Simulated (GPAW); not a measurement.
# GaAs (F-43m) in GPAW: a series of runs, part 2 of 3

GPAW 26.7.0.

## 3. Single point, PBE0

run.py

```python
import spglib
from ase import Atoms
from ase.dft.bandgap import bandgap
from ase.io import read, write
from gpaw import GPAW, PW

atoms = read('GaAs.cif')
cell, positions, numbers = spglib.find_primitive(
    (atoms.cell[:], atoms.get_scaled_positions(), atoms.numbers), symprec=1e-4)
atoms = Atoms(numbers, cell=cell, scaled_positions=positions, pbc=True)

calc = GPAW(mode=PW(450),
            xc='PBE0',
            kpts={'size': (4, 4, 4), 'gamma': True},
            occupations={'name': 'fermi-dirac', 'width': 0.05},
            nbands=9,
            convergence={'density': 1e-05, 'energy': 1e-05},
            maxiter=60,
            txt='gpaw.txt')
atoms.calc = calc
energy = atoms.get_potential_energy()
forces = atoms.get_forces()
calc.write('gs.gpw')
write('result.traj', atoms)
print(f'Energy: {energy:.6f} eV')
print('Forces (eV/A):')
print(forces.round(4))
print('Fermi level:', round(calc.get_fermi_level(), 4), 'eV')
print(f'Gap: {bandgap(calc)[0]:.4f} eV, direct: {bandgap(calc, direct=True)[0]:.4f} eV')
```

GaAs.cif

```cif
data_GaAs
_cell_length_a 5.65370000
_cell_length_b 5.65370000
_cell_length_c 5.65370000
_cell_angle_alpha 90.00000000
_cell_angle_beta 90.00000000
_cell_angle_gamma 90.00000000
_space_group_name_H-M_alt 'F-43m'
_space_group_name_Hall 'F -4 2 3'
_space_group_IT_number 216
loop_
_space_group_symop_operation_xyz
'x,y,z'
'y,-x,-z'
'-x,-y,z'
'-y,x,-z'
'x,-y,-z'
'y,x,z'
'-x,y,-z'
'-y,-x,z'
'z,x,y'
'-z,y,-x'
'z,-x,-y'
'-z,-y,x'
'-z,x,-y'
'z,y,x'
'-z,-x,y'
'z,-y,-x'
'y,z,x'
'-x,-z,y'
'-y,z,-x'
'x,-z,-y'
'-y,-z,x'
'x,z,y'
'y,-z,-x'
'-x,z,-y'
'x,y+1/2,z+1/2'
'y,-x+1/2,-z+1/2'
'-x,-y+1/2,z+1/2'
'-y,x+1/2,-z+1/2'
'x,-y+1/2,-z+1/2'
'y,x+1/2,z+1/2'
'-x,y+1/2,-z+1/2'
'-y,-x+1/2,z+1/2'
'z,x+1/2,y+1/2'
'-z,y+1/2,-x+1/2'
'z,-x+1/2,-y+1/2'
'-z,-y+1/2,x+1/2'
'-z,x+1/2,-y+1/2'
'z,y+1/2,x+1/2'
'-z,-x+1/2,y+1/2'
'z,-y+1/2,-x+1/2'
'y,z+1/2,x+1/2'
'-x,-z+1/2,y+1/2'
'-y,z+1/2,-x+1/2'
'x,-z+1/2,-y+1/2'
'-y,-z+1/2,x+1/2'
'x,z+1/2,y+1/2'
'y,-z+1/2,-x+1/2'
'-x,z+1/2,-y+1/2'
'x+1/2,y,z+1/2'
'y+1/2,-x,-z+1/2'
'-x+1/2,-y,z+1/2'
'-y+1/2,x,-z+1/2'
'x+1/2,-y,-z+1/2'
'y+1/2,x,z+1/2'
'-x+1/2,y,-z+1/2'
'-y+1/2,-x,z+1/2'
'z+1/2,x,y+1/2'
'-z+1/2,y,-x+1/2'
'z+1/2,-x,-y+1/2'
'-z+1/2,-y,x+1/2'
'-z+1/2,x,-y+1/2'
'z+1/2,y,x+1/2'
'-z+1/2,-x,y+1/2'
'z+1/2,-y,-x+1/2'
'y+1/2,z,x+1/2'
'-x+1/2,-z,y+1/2'
'-y+1/2,z,-x+1/2'
'x+1/2,-z,-y+1/2'
'-y+1/2,-z,x+1/2'
'x+1/2,z,y+1/2'
'y+1/2,-z,-x+1/2'
'-x+1/2,z,-y+1/2'
'x+1/2,y+1/2,z'
'y+1/2,-x+1/2,-z'
'-x+1/2,-y+1/2,z'
'-y+1/2,x+1/2,-z'
'x+1/2,-y+1/2,-z'
'y+1/2,x+1/2,z'
'-x+1/2,y+1/2,-z'
'-y+1/2,-x+1/2,z'
'z+1/2,x+1/2,y'
'-z+1/2,y+1/2,-x'
'z+1/2,-x+1/2,-y'
'-z+1/2,-y+1/2,x'
'-z+1/2,x+1/2,-y'
'z+1/2,y+1/2,x'
'-z+1/2,-x+1/2,y'
'z+1/2,-y+1/2,-x'
'y+1/2,z+1/2,x'
'-x+1/2,-z+1/2,y'
'-y+1/2,z+1/2,-x'
'x+1/2,-z+1/2,-y'
'-y+1/2,-z+1/2,x'
'x+1/2,z+1/2,y'
'y+1/2,-z+1/2,-x'
'-x+1/2,z+1/2,-y'
loop_
_atom_site_label
_atom_site_type_symbol
_atom_site_symmetry_multiplicity
_atom_site_Wyckoff_symbol
_atom_site_fract_x
_atom_site_fract_y
_atom_site_fract_z
_atom_site_occupancy
As1 As 4 c 0.2500000000 0.2500000000 0.2500000000 1
Ga1 Ga 4 a 0.0000000000 0.0000000000 0.0000000000 1
```

Potentials or basis: GPAW PAW data sets (gpaw-data 1.2.1), pw.

The run is started by

```sh
OMP_NUM_THREADS=1 python run.py
```

gpaw.txt:

```text
__  _  _
 | _ |_)|_||  |
 |__||  | ||/\| - 26.7.0

Input parameters:
  mode=PW(ecut=450.00000000000006),
  convergence={'density': 1e-05, 'energy': 1e-05},
  kpts=MonkhorstPack(size=(4, 4, 4), gamma=True),
  maxiter=60,
  nbands=9,
  occupations=Occupations(name='fermi-dirac', width=0.05),
  xc=XC(name='PBE0')

Diagonalizing LCAO Hamiltonian
Converting LCAO to pw mode

           As

       Ga

Atoms  # Å, Bohr magnetons
|   | symbol |        x |        y |        z |    initial magnetic moments |
|---|--------|----------|----------|----------|-----------------------------|
| 0 |     As | 1.413425 | 1.413425 | 1.413425 | ( 0.0000,  0.0000,  0.0000) |
| 1 |     Ga | 0.000000 | 0.000000 | 0.000000 | ( 0.0000,  0.0000,  0.0000) |

Unit cell  # Å
| periodic |        x |        y |        z |  lengths |    angles |
|----------|----------|----------|----------|----------|-----------|
|      yes | 0.000000 | 2.826850 | 2.826850 | 3.997770 | 60.000000 |
|      yes | 2.826850 | 0.000000 | 2.826850 | 3.997770 | 60.000000 |
|      yes | 2.826850 | 2.826850 | 0.000000 | 3.997770 | 60.000000 |

Number of symmetries: 24
Symmetry operations  # r_c * U_cc + t_c -> r_c
|    | kind |            matrix            |
|----|------|------------------------------|
|  0 |  E   |  1, 0, 0,  0, 1, 0,  0, 0, 1 |
|  1 |  σ   |  1, 0, 0,  0, 0, 1,  0, 1, 0 |
|  2 |  σ   |  1, 0,-1,  0, 1,-1,  0, 0,-1 |
|  3 |  C3  |  1, 0,-1,  0, 0,-1,  0, 1,-1 |
|  4 |  C3  |  1,-1, 0,  0,-1, 1,  0,-1, 0 |
|  5 |  σ   |  1,-1, 0,  0,-1, 0,  0,-1, 1 |
|  6 |  σ   |  0, 1, 0,  1, 0, 0,  0, 0, 1 |
|  7 |  C3  |  0, 1, 0,  0, 0, 1,  1, 0, 0 |
|  8 |  C2  |  0, 1,-1,  1, 0,-1,  0, 0,-1 |
|  9 |  S4  |  0, 1,-1,  0, 0,-1,  1, 0,-1 |
| 10 |  C3  |  0, 0, 1,  1, 0, 0,  0, 1, 0 |
| 11 |  σ   |  0, 0, 1,  0, 1, 0,  1, 0, 0 |
| 12 |  S4  |  0, 0,-1,  1, 0,-1,  0, 1,-1 |
| 13 |  C3  |  0, 0,-1,  0, 1,-1,  1, 0,-1 |
| 14 |  S4  |  0,-1, 1,  1,-1, 0,  0,-1, 0 |
| 15 |  C2  |  0,-1, 1,  0,-1, 0,  1,-1, 0 |
| 16 |  C3  |  0,-1, 0,  1,-1, 0,  0,-1, 1 |
| 17 |  S4  |  0,-1, 0,  0,-1, 1,  1,-1, 0 |
| 18 |  S4  | -1, 1, 0, -1, 0, 1, -1, 0, 0 |
| 19 |  C3  | -1, 1, 0, -1, 0, 0, -1, 0, 1 |
| 20 |  C3  | -1, 0, 1, -1, 1, 0, -1, 0, 0 |
| 21 |  S4  | -1, 0, 1, -1, 0, 0, -1, 1, 0 |
| 22 |  σ   | -1, 0, 0, -1, 1, 0, -1, 0, 1 |
| 23 |  C2  | -1, 0, 0, -1, 0, 1, -1, 1, 0 |

BZ-sampling:
  Number of BZ points: 64
  Number of IBZ points: 8
[... 76 lines left out ...]
      core: 4.17  # [Å]
    projectors
    | kind |    occ | energy [eV] | rcut [Å] |
    |------|--------|-------------|----------|
    |   4s |  2.000 |      -8.945 |    1.164 |
    |   4p |  1.000 |      -2.580 |    1.164 |
    |    s |        |      18.266 |    1.164 |
    |    p |        |      24.631 |    1.164 |
    |    d |        |       0.000 |    1.164 |

    Using partial waves for Ga as LCAO basis

Reference energy: -114387.645129  # eV

eigensolver:
  PPCG
  Converge bands: occupied
  niter=2

density mixing:
  MSR1-Mixer
  Pratt-step length: 0.05
  Maximum mixing coefficient: 0.75
  Old densities: 10
  SVD Regularization: 0.005
  Good broyden scale: 1.0
  Trust region scale: 1.0
  Backstep threshold: 4.0
  History deletion threshold: 6.0
  Fourier metric: weight=20.0, sigma=0.015

occupation numbers:
  Fermi-Dirac:
    width: 0.0500  # eV

poisson solver:
  ecut: 3600.0000000000005  # eV

xc functional:
  name: HYB_GGA_XC_PBEH with 2 nearest neighbor stencil

convergence criteria:
- Maximum integral of absolute [dens]ity change: 1e-05 electrons / valence electron
- Maximum [total energy] change in last 3 cyles: 1e-05 eV / valence electron
- Maximum integral of absolute [eigenst]ate change: 4e-08 eV^2 / valence electron
maximum number of iterations: 60

IBZ(<points: 8, symmetries: 24>)
Occupied bands: 5
SCF iterations
|iter     | |      energy | eigst |  dens |
|---------|-|-------------|-------|-------|
|iter:   1| |-1074.267056 | -0.17 |       |
|iter:   2| |   -9.979190 | -0.62 | -0.71 |
|iter:   3| |   -9.957497 | -1.95 | -0.82 |
|iter:   4| |   -9.899070 | -2.77 | -0.97 |
|iter:   5| |   -9.885967 | -2.99 | -1.26 |
|iter:   6| |   -9.881749 | -3.40 | -1.70 |
|iter:   7| |   -9.881424 | -4.44 | -2.05 |
|iter:   8| |   -9.880683 | -4.58 | -2.17 |
|iter:   9| |   -9.880413 | -4.88 | -2.36 |
|iter:  10| |   -9.880358 | -5.28 | -2.69 |
|iter:  11| |   -9.880360c| -6.04 | -3.33 |
|iter:  12| |   -9.880361c| -7.38 | -4.18 |
|iter:  13| |   -9.880361c| -7.72c| -4.20 |
|iter:  14| |   -9.880361c| -9.13c| -4.35 |
|iter:  15| |   -9.880361c| -8.93c| -4.78 |
|iter:  16| |   -9.880361c|-10.89c| -5.18c|

Converged in 16 steps
Energy contributions relative to reference atoms: (reference = -114387.645129)

Energy contributions:
  Kinetic:          15.557115
  Coulomb:         -12.514854
  Zero:             -0.149823
  External:          0.000000
  Xc:             1052.612135
  Entropy:          -0.000000
  Spinorbit:         0.000000
  Hybrid_Xc_Cc:     -1044.971898
  Hybrid_Xc_Vc:        -6.102833
  Hybrid_Xc_Vv:       -14.310203
  ----------------------------
  Free energy:      -9.880361
  Extrapolated:     -9.880361

dipole moment: (-17.767164, -17.767164, -17.767164)  # |e|*Ang

Fermi level: 5.189
Eigenvalues  # (at kpt = [0.000, 0.000, 0.000])
| band index |      eig [eV] | occ [0-2] |
|------------|---------------|-----------|
|          0 |        -9.836 |     2.000 |
|          1 |         4.153 |     2.000 |
|          2 |         4.153 |     2.000 |
|          3 |         4.153 |     2.000 |
|          4 |         6.268 |     0.000 |
|          5 |         9.406 |     0.000 |
|          6 |         9.406 |     0.000 |
|          7 |         9.406 |     0.000 |
|          8 |        13.488 |     0.000 |

Gap: 2.116 eV
Transition (v -> c):
  (s=0, k=0, n=3, [0.00, 0.00, 0.00]) -> (s=0, k=0, n=4, [0.00, 0.00, 0.00])
No difference between direct/indirect transitions

Forces  # eV/Ang
|       x |        y |       z |
|---------|----------|---------|
| 0.00000 | -0.00000 | 0.00000 |  # As   0
| 0.00000 | -0.00000 | 0.00000 |  # Ga   1

# Writing to gs.gpw (mode='')
```

What came out:

```yaml
Free_energy: -9.8804 eV
Band_gap_on_the_k_mesh: 2.12 eV, direct
```

Levels at points of the mesh, in eV from the valence-band top:
| k point | band 1 | band 2 | band 3 | band 4 | band 5 |
| --- | --- | --- | --- | --- | --- |
| (0.00, 0.00, 0.00) | -13.99 | 0.00 | 0.00 | 0.00 | 2.12 |
| (0.50, 0.50, 0.00) | -11.34 | -7.46 | -2.93 | -2.93 | 2.77 |
| (0.50, 0.50, 0.50) | -12.16 | -7.27 | -1.24 | -1.24 | 2.46 |

Caveat: the k mesh is coarse (spacing up to 0.48 Å⁻¹), so the values aren't converged, least of all with exact exchange; exact exchange converges slowly with the k mesh, and this mesh is small; the PAW data sets were made with another functional, which shifts forces and pressure a little. A k mesh can miss the band edges.

(Part 2 of 3 ends here.)
